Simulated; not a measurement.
## Calculated 41K NMR of the central transition for KTh₆F₂₅

Cell: a COD entry, ions relaxed with PBE at fixed cell.

```cif
data_structure
_symmetry_space_group_name_H-M 'P 1'
_symmetry_Int_Tables_number 1
_cell_length_a 9.6924
_cell_length_b 9.6924
_cell_length_c 9.6924
_cell_angle_alpha 50.788
_cell_angle_beta 50.788
_cell_angle_gamma 50.788
_cell_volume 503.96
loop_
_atom_site_label
_atom_site_type_symbol
_atom_site_fract_x
_atom_site_fract_y
_atom_site_fract_z
_atom_site_occupancy
K1 K 0.00000 0.00000 0.00000 1
Th2 Th 0.59191 0.09069 0.59191 1
Th3 Th 0.59191 0.59191 0.09069 1
Th4 Th 0.09069 0.59191 0.59191 1
Th5 Th 0.40809 0.90931 0.40809 1
Th6 Th 0.90931 0.40809 0.40809 1
Th7 Th 0.40809 0.40809 0.90931 1
F8 F 0.45023 0.45023 0.45023 1
F9 F 0.54977 0.54977 0.54977 1
F10 F 0.12717 0.55378 0.12717 1
F11 F 0.12717 0.12717 0.55378 1
F12 F 0.55378 0.12717 0.12717 1
F13 F 0.87283 0.44622 0.87283 1
F14 F 0.44622 0.87283 0.87283 1
F15 F 0.87283 0.87283 0.44622 1
F16 F 0.50000 0.50000 0.00000 1
F17 F 0.00000 0.50000 0.50000 1
F18 F 0.50000 0.00000 0.50000 1
F19 F 0.82491 0.17509 0.50000 1
F20 F 0.50000 0.82491 0.17509 1
F21 F 0.17509 0.50000 0.82491 1
F22 F 0.17509 0.82491 0.50000 1
F23 F 0.50000 0.17509 0.82491 1
F24 F 0.82491 0.50000 0.17509 1
F25 F 0.74865 0.30962 0.74865 1
F26 F 0.74865 0.74865 0.30962 1
F27 F 0.30962 0.74865 0.74865 1
F28 F 0.25135 0.69038 0.25135 1
F29 F 0.69038 0.25135 0.25135 1
F30 F 0.25135 0.25135 0.69038 1
F31 F 0.20954 0.20954 0.20954 1
F32 F 0.79046 0.79046 0.79046 1
```

Atom numbers follow the list; atoms alike are taken as one site, whose name carries the number of the first.

Method: Kohn–Sham DFT, PBE, plane waves and PAW, scalar-relativistic, 420 eV cutoff, Γ-centred 4×4×4 k-points, Fermi–Dirac smearing 0.02 eV.

41K has I = 3/2 and Q = 73.40 mb (Pyykkö 2018); at 14.1 T its Larmor frequency is ν₀ = 15.4 MHz. Only the quadrupole interaction is simulated: positions count from each site's isotropic chemical shift, and J coupling is left out, as are shift anisotropy and dipolar coupling, which fast spinning averages.

Question: Simulate the second-order pattern (fast magic-angle spinning, Gaussian broadening 0.1 kHz) of site K (12 F at 3.15–3.19 Å).

Answer: The calculation gives C_Q = 1.03 MHz and η = 0.00, so ν_Q = 0.515 MHz and the centre of gravity lies at -112 ppm (-1.72 kHz).

offset (kHz), height and a bar:
```
   -4.491          0 
   -4.385          0 
   -4.280          3 #
   -4.174          4 #
   -4.069          4 #
   -3.963          4 #
   -3.858          5 #
   -3.752          5 #
   -3.647          5 #
   -3.542          5 #
   -3.436          5 #
   -3.331          5 ##
   -3.225          5 ##
   -3.120          5 ##
   -3.014          6 ##
   -2.909          6 ##
   -2.803          9 ###
   -2.698         67 ####################
   -2.592         69 #####################
   -2.487         47 ##############
   -2.381         40 ############
   -2.276         36 ###########
   -2.170         35 ##########
   -2.065         32 ##########
   -1.959         32 ##########
   -1.854         32 #########
   -1.748         31 #########
   -1.643         31 #########
   -1.537         32 ##########
   -1.432         33 ##########
   -1.326         34 ##########
   -1.221         36 ###########
   -1.115         39 ############
   -1.010         42 #############
   -0.904         49 ###############
   -0.799         61 ##################
   -0.693        100 ##############################
   -0.588         66 ####################
   -0.482          2 
   -0.377          0
```

An axis of threefold or higher order runs through K, so V_zz lies along it and η is zero.

Run time: a run of the calculation behind this (32 atoms in its input) needed 2.9 min of wall time on one thread of Intel Xeon 6975P-C (Granite Rapids). The command was `dft run input.yaml --threads 1 --pin off --max-ram 3072MiB --backend cpu --events-out ev --progress --plain --runs-dir out`. The host was shared, and the program was a development build.
